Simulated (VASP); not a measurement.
# AlAu (P2_1/m) in VASP: further runs, part 2 of 2

VASP 6.6.1. Earlier steps stand in the parts before.

**4. Relaxation of cell and atoms, PBEsol**

File INCAR:

```
SYSTEM = AlAu
PREC = Accurate ; ENCUT = 600
EDIFF = 1E-6 ; ISMEAR = 1
SIGMA = 0.1 ; LREAL = .FALSE.
LASPH = .TRUE. ; NELM = 80
ALGO = Normal ; ISIF = 3
LWAVE = .FALSE. ; LCHARG = .FALSE.
GGA = PS ; IBRION = 2
NSW = 90 ; EDIFFG = -0.01
KPAR = 4
```

File KPOINTS:

```
Automatic mesh
0
G
  6 12 6
  0 0 0
```

File POSCAR:

```
AlAu
1.0
    6.3254000000      0.0000000000      0.0000000000
    0.0000000000      3.3286000000      0.0000000000
   -0.3505548679      0.0000000000      6.3901918066
Al Au
4 4
Direct
    0.9211000000      0.7500000000      0.3180000000
    0.0789000000      0.2500000000      0.6820000000
    0.5492000000      0.7500000000      0.8215000000
    0.4508000000      0.2500000000      0.1785000000
    0.3092000000      0.7500000000      0.4737000000
    0.6908000000      0.2500000000      0.5263000000
    0.1871000000      0.7500000000      0.0076000000
    0.8129000000      0.2500000000      0.9924000000
```

Potentials or basis: VASP PAW PBE potentials, release 64 (Al, Au).

Started as:

```bash
cat potpaw_PBE.64/Al/POTCAR potpaw_PBE.64/Au/POTCAR > POTCAR
mpirun -np 4 vasp_std > vasp.out
```

Wall time 16 min (4 MPI ranks of Intel Xeon Platinum 8488C (Sapphire Rapids), shared host); peak memory 0.72 GiB.

The run converged. Its results:

```
Free energy                            : -35.4931 eV
Relaxed volume                         : 16.85 Å³/atom
Relaxed cell                           : a = 6.344 Å, b = 3.314 Å, c = 6.421 Å, α = 90.00°, β = 92.97°, γ = 90.00°
Space group after relaxing (to 0.05 Å) : P2_1/m (No. 11)
Energy gained by relaxing              : 1.6 meV/atom
Ionic steps                            : 10
Pressure after relaxing                : 0.0 GPa
Largest force after relaxing           : 0.009 eV/Å
Band gap on the k mesh                 : none (metal or under the smearing width)
```

Forces in eV/Å, atoms in the order of the input:
```
Al  -0.009  0.000  0.000
Al   0.009  0.000  0.000
Al   0.000  0.000 -0.001
Al   0.000  0.000  0.001
Au   0.000  0.000 -0.003
Au   0.000  0.000  0.003
Au   0.002  0.000  0.009
Au  -0.002  0.000 -0.009
```

The path:
```tsv
step	energy change (eV)	largest force (eV/Å)	pressure (GPa)	volume (Å³)
1	0.0000	0.2494	0.49	134.54
2	-0.0090	0.0953	-0.58	135.54
3	-0.0090	0.0896	-0.62	135.58
4	-0.0112	0.0467	0.26	134.65
5	-0.0115	0.0297	0.04	134.88
6	-0.0119	0.0287	0.02	134.87
7	-0.0122	0.0317	-0.02	134.86
8	-0.0126	0.0222	0.00	134.81
9	-0.0127	0.0135	0.02	134.75
10	-0.0128	0.0094	-0.03	134.80
```

Final structure:
```xyz
8
Lattice="6.3440 0.0000 0.0091 0.0000 3.3136 0.0000 -0.3424 0.0000 6.4121" Properties=species:S:1:pos:R:3 pbc="T T T"
Al    5.7273    2.4852    2.0502
Al    0.2742    0.8284    4.3710
Al    3.1715    2.4852    5.2629
Al    2.8301    0.8284    1.1583
Au    1.7959    2.4852    3.0406
Au    4.2057    0.8284    3.3806
Au    1.1837    2.4852    0.0370
Au    4.8179    0.8284    6.3842
```

Levels at points of the mesh, in eV from the Fermi level:
```
           k point  band 25  band 26  band 27  band 28  band 29  band 30  band 31  band 32
(0.00, 0.00, 0.00)    -3.59    -2.72    -2.08    -1.66     1.17     2.49     4.00     5.72
(0.50, 0.00, 0.00)    -3.53    -3.29    -0.69    -0.57     2.73     3.37     3.79     3.95
(0.00, 0.50, 0.00)    -2.10    -2.10    -1.71    -1.71    -1.07    -1.07     1.83     1.83
(0.50, 0.50, 0.00)    -2.12    -2.12    -1.95    -1.95    -1.11    -1.11     1.98     1.98
(0.00, 0.00, 0.50)    -4.00    -3.95    -0.70    -0.60     2.63     3.04     3.50     3.80
(0.50, 0.00, 0.50)    -1.36    -0.98    -0.56     0.60     1.22     1.64     1.99     2.59
(0.00, 0.50, 0.50)    -2.00    -2.00    -1.39    -1.39     0.89     0.89     0.96     0.96
(0.50, 0.50, 0.50)    -3.11    -3.11    -2.95    -2.95     2.64     2.64     3.06     3.06
```

Caveat: the PAW data sets were made with another functional, which shifts forces and pressure a little. The run has no spin-orbit coupling, so splittings on Au are missing.

**5. Relaxation of cell and atoms, PBEsol**

File INCAR:

```
SYSTEM = AlAu
PREC = Accurate ; ENCUT = 600
EDIFF = 1E-7 ; ISMEAR = 1
SIGMA = 0.1 ; LREAL = .FALSE.
LASPH = .TRUE. ; NELM = 80
ALGO = Normal ; ISIF = 3
LWAVE = .FALSE. ; LCHARG = .FALSE.
GGA = PS ; IBRION = 2
NSW = 90 ; EDIFFG = -0.005
KPAR = 4
```

KPOINTS is that of step 4.

File POSCAR:

```
AlAu                                    
1.0
    6.3439687834      0.0000000000      0.0091361743
    0.0000000000      3.3136236908      0.0000000000
   -0.3423899425      0.0000000000      6.4120540586
  Al              Au            
     4     4
Direct
     0.9199880516445873    0.7500000000000000    0.3184358039733986
     0.0800119483554128    0.2500000000000000    0.6815641960266015
     0.5441794047487674    0.7500000000000000    0.8200073994178431
     0.4558205952512326    0.2500000000000000    0.1799926005821570
     0.3086521750565819    0.7500000000000000    0.4737534329410804
     0.6913478249434180    0.2500000000000000    0.5262465670589196
     0.1868835474181882    0.7500000000000000    0.0055016232797445
     0.8131164525818120    0.2500000000000000    0.9944983767202553
```

Started as:

```bash
cat potpaw_PBE.64/Al/POTCAR potpaw_PBE.64/Au/POTCAR > POTCAR
mpirun -np 4 vasp_std > vasp.out
```

It took 11 min on 4 MPI ranks of Intel Xeon Platinum 8488C (Sapphire Rapids), shared host; peak memory 0.72 GiB.

It converged, with:

```yaml
Free_energy: -35.4932 eV
Relaxed_volume: 16.85 Å³/atom
Relaxed_cell: a = 6.341 Å, b = 3.316 Å, c = 6.420 Å, α = 90.00°, β = 93.01°, γ = 90.00°
Space_group_after_relaxing_to_0.05_Å: P2_1/m (No. 11)
Energy_gained_by_relaxing: 0.0 meV/atom
Ionic_steps: 9
Pressure_after_relaxing: 0.0 GPa
Largest_force_after_relaxing: 0.003 eV/Å
Band_gap_on_the_k_mesh: none (metal or under the smearing width)
```

Forces in eV/Å, atoms in the order of the input:
```
Al   0.001  0.000 -0.001
Al  -0.001  0.000  0.001
Al  -0.003  0.000  0.001
Al   0.003  0.000 -0.001
Au  -0.001  0.000 -0.002
Au   0.001  0.000  0.002
Au  -0.001  0.000  0.000
Au   0.001  0.000  0.000
```

Final structure:
```
CELL_PARAMETERS angstrom
6.34050 0.00000 0.00689
0.00000 3.31581 0.00000
-0.34447 0.00000 6.41045
ATOMIC_POSITIONS crystal
Al 0.91934 0.75000 0.31834
Al 0.08066 0.25000 0.68166
Al 0.54400 0.75000 0.81997
Al 0.45600 0.25000 0.18003
Au 0.30860 0.75000 0.47355
Au 0.69140 0.25000 0.52645
Au 0.18690 0.75000 0.00603
Au 0.81310 0.25000 0.99397
```

Levels at points of the mesh, in eV from the Fermi level:
```csv
k point,band 24,band 25,band 26,band 27,band 28,band 29,band 30,band 31,band 32,band 33
"(0.00, 0.00, 0.00)",-4.12,-3.59,-2.71,-2.09,-1.66,1.19,2.47,4.01,5.73,5.81
"(0.50, 0.00, 0.00)",-3.95,-3.53,-3.28,-0.68,-0.56,2.73,3.37,3.81,3.93,4.07
"(0.00, 0.50, 0.00)",-2.28,-2.10,-2.10,-1.72,-1.72,-1.07,-1.07,1.82,1.82,2.36
"(0.50, 0.50, 0.00)",-3.12,-2.12,-2.12,-1.95,-1.95,-1.11,-1.11,1.97,1.97,2.57
"(0.00, 0.00, 0.50)",-4.12,-4.00,-3.95,-0.70,-0.59,2.64,3.03,3.51,3.78,3.91
"(0.50, 0.00, 0.50)",-4.26,-1.36,-0.99,-0.55,0.62,1.21,1.65,2.00,2.60,5.07
"(0.00, 0.50, 0.50)",-3.35,-2.01,-2.01,-1.39,-1.39,0.89,0.89,0.96,0.96,2.43
"(0.50, 0.50, 0.50)",-3.49,-3.12,-3.12,-2.95,-2.95,2.63,2.63,3.06,3.06,3.27
```

Caveat: the PAW data sets were made with another functional, which shifts forces and pressure a little.
